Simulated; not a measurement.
## Calculated Hf-177 nuclear quadrupole resonance for K2HfF6

Cell: a computed structure from the Materials Project (it need not be an observed phase), its atoms then relaxed with PBE in this cell.

Space group C2/c (No. 15); a = 6.5232, b = 11.3354, c = 6.8310 Å, β = 90.92°.

| site | Wyckoff | site symmetry | x | y | z |
| --- | --- | --- | --- | --- | --- |
| K | 8f | 1 | 0.4814 | 0.8443 | 0.9985 |
| Hf | 4e | 2 | 0.5000 | 0.5502 | 0.7500 |
| F7 | 8f | 1 | 0.5306 | 0.3993 | 0.9520 |
| F11 | 8f | 1 | 0.3075 | 0.3027 | 0.2256 |
| F13 | 8f | 1 | 0.7067 | 0.9881 | 0.7775 |

One atom of each set is listed; the run and its k-mesh use a cell of 18 atoms with edges of 6.54, 6.54, 6.83 Å.

Level of theory: DFT, PBE, plane waves and PAW, scalar-relativistic, 420 eV cutoff, Γ-centred 4×4×3 k-points, Fermi–Dirac smearing 0.02 eV.

Hf-177: I = 7/2, Q = 3365 mb (year-2017 value). Static lattice, zero field.

(1) At which frequencies do the Hf-177 NQR lines lie?

(2) And for ¹⁷⁹Hf (I = 9/2, Q = 3793 mb) on Hf?

## Answers

(1) For I = 7/2 and η = 0 the lines are |C_Q|/14 times 1, 2 and 3; η shifts the lowest up most.

```json
{"site": "Hf", "atoms": "2", "V_zz (10²¹ V/m²)": "21.9", "C_Q (MHz)": "1782", "η": "0.96", "line frequencies (MHz)": "237.7, 329.9, 344.2"}
```

(2) C_Q scales with Q to 2008 MHz, with lines at 202.0, 210.7, 296.6, 308.4, 412.8 MHz.

Without spin–orbit coupling the gradients at and beside Hf can be off by some per cent, at some sites by more.

Timing: the run behind this (18 atoms in its input) took 67 s (wall time) on 4 threads of Intel Xeon at 2.5 GHz (Skylake/Cascade Lake), with a peak memory of 1.1 GiB. Command: `dft run input.yaml --threads 4 --pin off --max-ram 8192MiB --backend cpu --events-out ev --progress --plain --runs-dir out`. The host was shared, so the time is rough. The program was a development build.
